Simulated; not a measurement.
# ZrO2: field gradients as cell or settings change, part 3 of 4

More tests of how the quadrupolar parameters of ZrO2 respond to changes of cell, atoms or settings. The cell is a refined structure from the COD. Its positions were relaxed in an earlier run. Planned: z stretched by -2 %, ions relaxed; z stretched by -1 %, ions relaxed; z stretched by +1 %, ions relaxed; z stretched by +2 %, ions relaxed.

DFT, PBE, plane-wave PAW, default files, scalar-relativistic, frozen cores. Earlier steps stand in the parts before.

## (4) Z stretched by +1 %, ions relaxed

input.yaml reads:

```yaml
crystal:
  lattice:
    - [3.5961, 0.0, 0.0]
    - [0.0, 3.5961, 0.0]
    - [0.0, 0.0, 5.22877]
  atoms:
    - { symbol: Zr, position: [0.0, 0.0, 0.0] }
    - { symbol: Zr, position: [0.5, 0.5, 0.5] }
    - { symbol: O, position: [0.0, 0.5, 0.2011906784] }
    - { symbol: O, position: [0.0, 0.5, 0.7011906784] }
    - { symbol: O, position: [0.5, 0.0, 0.2988093216] }
    - { symbol: O, position: [0.5, 0.0, 0.7988093216] }
kpoints:
  mp_grid: { grid: [8, 8, 6] }
scf:
  occupations: { method: fermi_dirac, width: 0.02 }
hamiltonian:
  xc: pbe
  pseudopotentials: { kind: paw, frozen_core: stored }
output:
  forces: true
  stress: true
  populations: true
  efg: { quadrupole_moments_barn: { Zr: -0.176, O: -0.02558 } }
  write_density: true
  write_potential: true
  elf: true
  volumetric_format: npy
relax:
  f_tol: 0.02
  max_steps: 60
```

Run with:

```sh
$ dft run input.yaml --threads 1 --pin off --max-ram 3072MiB --backend cpu --events-out ev --progress --plain --runs-dir out
```

Log:

```text
Warning: output.stress: scf.convergence.dr2_threshold = 1e-7 eV (the SCF's general default) is looser than the 6e-10 eV advised for a printed stress (1e-10 eV for each atom of the cell: 6). What an SCF threshold leaves in a stress goes as its square root, and in the free energy as the threshold itself, and one threshold admits the most on a small cell: of the crystals measured, under no hybrid functional and no lock of the moments, on runs that ended without the residual-converged pass, on stresses that held no estimate of that error, the worst erred by over 100 MPa in a component at 1e-7 eV an atom and by under 5 at 1e-10. Every solve of this run answers to scf.convergence.dr2_threshold, and the tensor of one is reported: a single SCF on the reported geometry and on this run's grids (its basis.xc_grid and basis.ecutrho_ratio typed), with scf.convergence.dr2_threshold at 6e-10 eV or tighter, prints it and tightens no other solve. Else set scf.convergence.dr2_threshold to 6e-10 eV or tighter. The threshold is an SCF's pass mark: one that does not reach it within its budget of iterations ends unconverged, or closes short of it on a stop that the run arms, and scf.convergence.dr2_threshold's page says what that costs each kind of run
Warning: RAYON_NUM_THREADS=1 ignored (pool sized by the plan → 1); use --threads N
Zr: output.efg is read without spin–orbit coupling, which moves field gradients at and beside such atoms by some per cent and up to a factor of two; PAW files take it under magnetization.noncollinear and magnetization.spin_orbit
Engine: dft, x86_64-unknown-linux-gnu
Pseudopotentials: kind: paw
Pseudopotential: Zr, paw, valence charge 12, recommended cutoff 420 eV (normal), Zr.paw
Pseudopotential: O, paw, valence charge 6, recommended cutoff 420 eV (normal), O.paw
Functional definition: PBE
  parameter kappa = 0.804
  parameter beta = 0.06672455060314922
  exchange = pbe_x(kappa = kappa, mu = beta*pi^2/3)
  correlation = pbe_c(beta = beta)
Crystal: 6 atoms, lattice volume = 67.618 Å³
Basis set: ecut = 420 eV, 1297 PW (Γ), exchange–correlation on 50×50×72 points (8 copies of the dense FFT grid, shifted against one another)
Bands: 30, of which v1, the nominal top of the filled ones, is band 24 counted from 1 (23 counted from 0)
Symmetry: 16 space group operations
Space group: P42/nmc (ITA 137), of the structure as read, at distance tolerance 4.1e-5 Å
k-points: 60 of 384
Non-local potential: Zr, projectors of the file, l = 0: 3, l = 1: 2, l = 2: 2, l = 3: 2
Non-local potential: O, projectors of the file, l = 0: 2, l = 1: 2, l = 2: 1
PAW form: soft (Blöchl's): semilocal exchange-correlation on the pseudo side does not see the compensation charge
PAW one-centre angular grid: Zr, 590 points (default); XC on 64 Gauss nodes
PAW one-centre angular grid: O, 110 points (default); XC on 64 Gauss nodes
Initial density: superposition of atomic densities (neutral atoms: chi_scale 0, normalization atom), corrected by the library's trained network
Initial wavefunctions: pseudopotential atomic-orbital guess
Functional: x = pbe(κ = 0.804, μ = 0.2195149727645171), c = pbe(β = 0.06672455060314922)
SCF iter   1: F=—  HF=-10647.823398 eV  |F-HF|=—  |Δ(HF+E_count)|=         —  Δρ=3.20e-3  dr2=1.53e-3  ethr=1.77e-3  ⟨swp⟩=5.6  Hψ=7447  notcnv=0
preconditioner: auto → Resta (q_TF=auto, 2.577 Å⁻¹)  ε∞=4.2  [insulator: Δε(μ)=4.049 eV  Ē_g=16.719 eV  σ=0.020 eV  W_gap=1.00  n_scr=20 (ndim 8)  ℏωp=30.0 eV  f_vac=0.019  D(μ)=0.00/eV (n_scr^D=0)  ε∞_Penn≈4.2]
SCF iter   2: F=—  HF=-10647.823191 eV  |F-HF|=—  |Δ(HF+E_count)|=   2.07e-4  Δρ=1.63e-3  dr2=4.16e-4  ethr=3.19e-6  ⟨swp⟩=2.2  Hψ=3758  notcnv=0  defer=62
SCF iter   3: F=—  HF=-10647.823432 eV  |F-HF|=—  |Δ(HF+E_count)|=   2.41e-4  Δρ=3.01e-4  dr2=3.77e-5  ethr=8.66e-7  ⟨swp⟩=2.0  Hψ=2686  notcnv=0  defer=62
iter 4 did not close the SCF: its close was put off for the readings that it lacked (scf_convergence_deferred on its scf_iter line)
SCF iter   4: F=-10647.823431 eV  HF=-10647.823430 eV  |F-HF|=1.37e-6  |Δ(HF+E_count)|=   2.49e-6  Δρ=8.15e-5  dr2=2.66e-6  ethr=7.85e-8  ⟨swp⟩=2.0  Hψ=2640  notcnv=0  defer=62
iter 5 did not close the SCF: its close was put off for the readings that it lacked (scf_convergence_deferred on its scf_iter line)
SCF iter   5: F=-10647.823432 eV  HF=-10647.823432 eV  |F-HF|=1.17e-7  |Δ(HF+E_count)|=   2.06e-6  Δρ=1.79e-5  dr2=1.13e-7  ethr=5.53e-9  ⟨swp⟩=2.1  Hψ=2523  notcnv=0  defer=62
SCF iter   6: F=-10647.823432 eV  HF=-10647.823432 eV  |F-HF|=1.62e-8  |Δ(HF+E_count)|=   1.24e-7  Δρ=6.56e-6  dr2=1.73e-8  ethr=2.36e-10  ⟨swp⟩=5.6  Hψ=11019  notcnv=0
SCF 1 converged in 6 iterations: F = -10647.823432 eV  dr2 = 1.73e-8
relax step   1: F+E_penalty+E_count = -10647.82343186 eV  Δ(F+E_penalty+E_count) = +0.000e0 eV  max|allowed force component| = 7.913e-2 eV/Å  Δτ_max = 0.0000 Å  (6 SCF iters, dr2 threshold 1.00e-5 eV, accepted)
Initial density: handed on by an earlier stage of this run
Initial wavefunctions: those handed on with the density
iter 1 solved again at ethr=4.21e-7 eV; its pass at ethr=3.10e-3 eV (dr2=2.02e-4 eV) is discarded
SCF iter   1: F=—  HF=-10647.825027 eV  |F-HF|=—  |Δ(HF+E_count)|=         —  Δρ=6.40e-4  dr2=2.10e-4  ethr=4.21e-7  ⟨swp⟩=2.0  Hψ=5417  notcnv=0  defer=120
preconditioner: auto → Resta (q_TF=auto, 2.577 Å⁻¹)  ε∞=4.2  [insulator: Δε(μ)=4.052 eV  Ē_g=16.724 eV  σ=0.020 eV  W_gap=1.00  n_scr=20 (ndim 8)  ℏωp=30.0 eV  f_vac=0.019  D(μ)=0.00/eV (n_scr^D=0)  ε∞_Penn≈4.2]
SCF iter   2: F=—  HF=-10647.825005 eV  |F-HF|=—  |Δ(HF+E_count)|=   2.28e-5  Δρ=3.80e-4  dr2=6.69e-5  ethr=4.21e-7  ⟨swp⟩=2.0  Hψ=2199  notcnv=0  defer=120
SCF iter   3: F=—  HF=-10647.824927 eV  |F-HF|=—  |Δ(HF+E_count)|=   7.77e-5  Δρ=2.00e-4  dr2=2.15e-5  ethr=1.39e-7  ⟨swp⟩=2.0  Hψ=2640  notcnv=0  defer=120
SCF iter   4: F=—  HF=-10647.824922 eV  |F-HF|=—  |Δ(HF+E_count)|=   4.50e-6  Δρ=2.45e-5  dr2=2.39e-7  ethr=4.47e-8  ⟨swp⟩=2.0  Hψ=2638  notcnv=0  defer=120
SCF iter   5: F=-10647.824923 eV  HF=-10647.824923 eV  |F-HF|=1.17e-8  |Δ(HF+E_count)|=   2.00e-7  Δρ=3.61e-6  dr2=8.80e-9  ethr=2.08e-10  ⟨swp⟩=7.9  Hψ=10444  notcnv=0
SCF 2 converged in 5 iterations: F = -10647.824923 eV  dr2 = 8.80e-9
relax step   2: F+E_penalty+E_count = -10647.82492263 eV  Δ(F+E_penalty+E_count) = -1.491e-3 eV  max|allowed force component| = 5.381e-2 eV/Å  Δτ_max = 0.0056 Å  (5 SCF iters, accepted)
SCF iter   1: F=—  HF=-10647.826412 eV  |F-HF|=—  |Δ(HF+E_count)|=         —  Δρ=1.35e-3  dr2=9.36e-4  ethr=1.96e-5  ⟨swp⟩=2.1  Hψ=3965  notcnv=0  defer=120
preconditioner: auto → Resta (q_TF=auto, 2.577 Å⁻¹)  ε∞=4.2  [insulator: Δε(μ)=4.071 eV  Ē_g=16.744 eV  σ=0.020 eV  W_gap=1.00  n_scr=20 (ndim 8)  ℏωp=30.0 eV  f_vac=0.019  D(μ)=0.00/eV (n_scr^D=0)  ε∞_Penn≈4.2]
SCF iter   2: F=—  HF=-10647.826309 eV  |F-HF|=—  |Δ(HF+E_count)|=   1.02e-4  Δρ=7.97e-4  dr2=3.01e-4  ethr=1.95e-6  ⟨swp⟩=1.0  Hψ=2280  notcnv=0  defer=120
SCF iter   3: F=—  HF=-10647.826302 eV  |F-HF|=—  |Δ(HF+E_count)|=   7.41e-6  Δρ=4.40e-4  dr2=1.03e-4  ethr=6.28e-7  ⟨swp⟩=2.0  Hψ=2640  notcnv=0  defer=120
SCF iter   4: F=—  HF=-10647.826281 eV  |F-HF|=—  |Δ(HF+E_count)|=   2.12e-5  Δρ=5.68e-5  dr2=1.13e-6  ethr=2.14e-7  ⟨swp⟩=2.0  Hψ=2626  notcnv=0  defer=120
SCF iter   5: F=—  HF=-10647.826137 eV  |F-HF|=—  |Δ(HF+E_count)|=   1.44e-4  Δρ=1.12e-5  dr2=5.45e-8  ethr=2.08e-10  ⟨swp⟩=6.7  Hψ=11888  notcnv=0
SCF iter   6: F=-10647.826137 eV  HF=-10647.826137 eV  |F-HF|=9.94e-9  |Δ(HF+E_count)|=   4.34e-8  Δρ=3.33e-6  dr2=7.42e-9  ethr=1.13e-10  ⟨swp⟩=5.4  Hψ=10228  notcnv=0
SCF 3 converged in 6 iterations: F = -10647.826137 eV  dr2 = 7.42e-9
relax step   3: F+E_penalty+E_count = -10647.82613706 eV  Δ(F+E_penalty+E_count) = -1.214e-3 eV  max|allowed force component| = 3.444e-3 eV/Å  Δτ_max = 0.0119 Å  (6 SCF iters, accepted)
NSCF: frozen V_eff on 60 k-points
the band table was solved once a step of the walk had ended and its energy, with any forces and stress, was formed, with the checks that follow a solve (8499 applications of the Hamiltonian). They found nothing against the state; the energy, forces and stress were not computed again (output.eigenvalues in the input reference)
SCF converged after 6 iterations
Free energy (F): -10647.826137 eV
Harris-Foulkes:  -10647.826137 eV  (|F-HF|=9.94e-9)
Internal energy: -10647.826137 eV  (E = F + TS)
E sigma→0 (E₀):  -10647.826137 eV
Fermi energy:    13.178988 eV
--- Per-component energies (eV) ---
  E_band       = -144.259621
  E_kinetic    = 1375.764034
  E_local      = -2348.826174  (includes V_loc(G=0)·N_el)
  E_nonlocal   = 343.036588
  E_hartree    = 775.783764
  E_xc         = -623.879898
  E_vxc        = -765.584623  (∫ρ·V_xc dr)
  E_paw        = -6537.958402  (= ΣΔE_a)
  E_vpaw       = -300.228752  (= ΣTr[D̂ρ^β])
  E_aug_tail   = 0.010131  (compensation charges beyond the density's cutoff)
  E_ewald      = -3631.756179
  E_smearing   = -0.000000  (= −TS)
  E_closure    = 0.000000  (closes the sum)
  Σ components = -10647.826137   (vs F -10647.826137, Δ=0.00e0)
--- Forces (eV/Å), atoms counted from 1 ---
  atom   1  Zr     0.00000000     0.00000000     0.00000000
  atom   2  Zr     0.00000000     0.00000000     0.00000000
  atom   3  O      0.00000000     0.00000000     0.00344353
  atom   4  O      0.00000000     0.00000000     0.00344353
  atom   5  O      0.00000000     0.00000000    -0.00344353
  atom   6  O      0.00000000     0.00000000    -0.00344353
  max |Σ_I F_I| component: 6.94e-18 eV/Å
--- Stress (GPa, compression-positive) ---
        4.571543       0.000000       0.000000
        0.000000       4.571543       0.000000
        0.000000       0.000000       3.631021
  P = ⅓ Tr σ = 4.2580 GPa (42.580 kbar)
--- PAW observables at the nuclei: V_zz in 10²¹ V/m², potentials from the cell's mean, atoms counted from 1 ---
  atom   1  Zr V_zz =    +5.571582   η = 0.0000   by run symmetry: allowed   C_q = -23.7108 MHz
            electrostatic potential = -5926.148786 V   contact ρ = none
  atom   2  Zr V_zz =    +5.571582   η = 0.0000   by run symmetry: allowed   C_q = -23.7108 MHz
            electrostatic potential = -5926.148786 V   contact ρ = none
  atom   3  O  V_zz =    +0.807800   η = 0.1903   by run symmetry: allowed   C_q = -0.4996 MHz
            electrostatic potential = -628.538722 V   contact ρ = none
  atom   4  O  V_zz =    +0.807800   η = 0.1903   by run symmetry: allowed   C_q = -0.4996 MHz
            electrostatic potential = -628.538722 V   contact ρ = none
  atom   5  O  V_zz =    +0.807800   η = 0.1903   by run symmetry: allowed   C_q = -0.4996 MHz
            electrostatic potential = -628.538722 V   contact ρ = none
  atom   6  O  V_zz =    +0.807800   η = 0.1903   by run symmetry: allowed   C_q = -0.4996 MHz
            electrostatic potential = -628.538722 V   contact ρ = none
--- Band table (eV; the first three rows and the last of 60) ---
  k-point 0: bands = ["-36.2785", "-36.2267", "-14.8331", "-14.2989", "-14.2989", "-14.1909", "-14.1534", "-14.1534", "-6.4039", "-5.1818", "-4.5688", "-4.2694", "6.2673", "6.5151", "6.6828", "6.6828", "8.7353", "8.7353", "9.8257", "9.8257", "10.3929", "10.9646", "11.0317", "11.0317", "15.1961", "15.7086", "16.3818", "16.4442", "17.7259", "18.0220"]
  k-point 1: bands = ["-36.2751", "-36.2302", "-14.7951", "-14.2893", "-14.2893", "-14.2400", "-14.1633", "-14.1633", "-6.2883", "-5.1265", "-4.7097", "-4.3320", "6.4795", "6.7603", "6.7603", "6.7665", "8.4208", "8.4208", "9.9966", "10.0879", "10.0879", "10.5573", "11.0512", "11.0512", "15.2638", "15.8162", "16.2873", "16.4479", "18.0589", "18.4180"]
  k-point 2: bands = ["-36.2656", "-36.2397", "-14.6881", "-14.3689", "-14.2631", "-14.2631", "-14.1900", "-14.1900", "-5.9708", "-5.0691", "-4.9708", "-4.5096", "6.9886", "6.9886", "7.0896", "7.4628", "7.8874", "7.8874", "9.0643", "9.5897", "10.4457", "10.4457", "11.0915", "11.0915", "15.4556", "16.0428", "16.0824", "16.4588", "18.8075", "19.2859"]
  k-point 59: bands = ["-36.2187", "-36.2187", "-14.6633", "-14.6633", "-14.6633", "-14.6633", "-14.3207", "-14.3207", "-4.6502", "-4.6502", "-4.6502", "-4.6502", "6.9183", "6.9183", "7.2671", "7.2671", "9.3354", "9.3354", "9.3354", "9.3354", "9.6919", "9.6919", "11.0637", "11.0637", "16.3142", "16.3142", "16.7995", "16.7995", "17.5941", "17.5941"]
--- Relaxed structure (3 steps of the walk, 3 accepted, 0 SCFs on fresh bases) ---
  F+E_penalty+E_count = -10647.82613706 eV   max|allowed force component| = 3.444e-3 eV/Å
  atoms:
    - { symbol: Zr, position: [1.0460170525378383e-37, -6.799110841495949e-37, 2.764709284683279e-20] }
    - { symbol: Zr, position: [0.5, 0.5, 0.5] }
    - { symbol: O, position: [1.987432399821893e-36, 0.5, 0.1978498830580314] }
    - { symbol: O, position: [-3.138051157613515e-37, 0.5, 0.6978498830580315] }
    - { symbol: O, position: [0.5, 1.09831790516473e-36, 0.30215011694196864] }
    - { symbol: O, position: [0.5, -1.5690255788067577e-37, 0.8021501169419686] }
--- Löwdin populations: 6 sites ---
  site symbol       q [e]
     0     Zr     10.5516
     1     Zr     10.5516
     2      O      6.6744
     3      O      6.6744
     4      O      6.6744
     5      O      6.6744
  spilling = 0.004146 (of n_electrons = 48.000000)
```

Wall time 66 s (1 thread of Intel Xeon at 2.50GHz (Skylake/Cascade Lake), shared host); peak memory 0.44 GiB.

Step by step:

```csv
step,energy change (eV),largest force component (eV/Å)
1,0.0000,0.079
2,-0.0015,0.054
3,-0.0027,0.003
```

Largest displacement: 0.017 Å (atom 3 and its like, O); mean 0.012 Å.

The run ends with gap on the mesh 4.08 eV, largest force 0.003 eV/Å, pressure 4.3 GPa.

Beside the values of step 2 (V_zz in 10²¹ V/m²):

```csv
site,atoms,"V_zz, step 2","V_zz, step 4","η, step 2","η, step 4"
Zr,"1, 2",4.74,5.57,0.00,0.00
O,"3, 4, 5, …",1.17,0.81,0.36,0.19
```

The sizes of the gradients above 0.15 moved by 31 % at O (1.17 to 0.81). With rigid cores the core electrons don't respond to the crystal's field.

Density in a lattice plane of the grid's cell (edges 3.60 and 5.23 Å, at 0.000 of the third edge), which holds Zr and O.

Ten even steps from ' ' (0.02 e/Å³) to '@' (7.62 e/Å³):
```
==++==::..    ......    ..::==++
====::......::--==--::......::==
......    ..==##%%##==..    ....
          ::==%%@@%%==::        
          ..--**##**--..        
            ..::--::..          
                ..              
                                
                                
                                
              ......            
            ..------..          
          ..--**%%**--..        
          ..==%%@@%%==..        
          ..--**##**--..        
            ..::--::..          
......          ..          ....
====--..                  ..--==
==++==::..              ..::==++
--==++--..              ..--++==
```
Columns run along the first of these edges and rows up along the second, over one cell in 16 and 20 even steps from the bottom left corner. Atoms in the plane (fractional): Zr at (0.00, 0.00), O at (0.50, 0.30), O at (0.50, 0.80).

ELF in the same plane.

Ten even steps from '0' (0.00) to '9' (0.82):
```
4688436888634886
9985369999963589
9852489767984258
3212699636996212
0002699868996200
0002589999985200
0001357888753100
0000112333211000
0000000111000000
0000123444321000
0002468888864200
0014689999986410
0014899757998410
0014899525998410
0003799868997300
3211479999974112
9863137898731368
9997312343213799
4699510111015996
0389512343215983
```
Columns run along the first of these edges and rows up along the second, over one cell in 16 and 20 even steps from the bottom left corner. Atoms in the plane (fractional): Zr at (0.00, 0.00), O at (0.50, 0.30), O at (0.50, 0.80).

Both are smooth fields of the valence electrons: close to the nuclei they are not physical.

Maxima of ELF outside the ion cores: 0.83 in the shell around O, 0.6 Å from O.

(Part 3 of 4 ends here.)
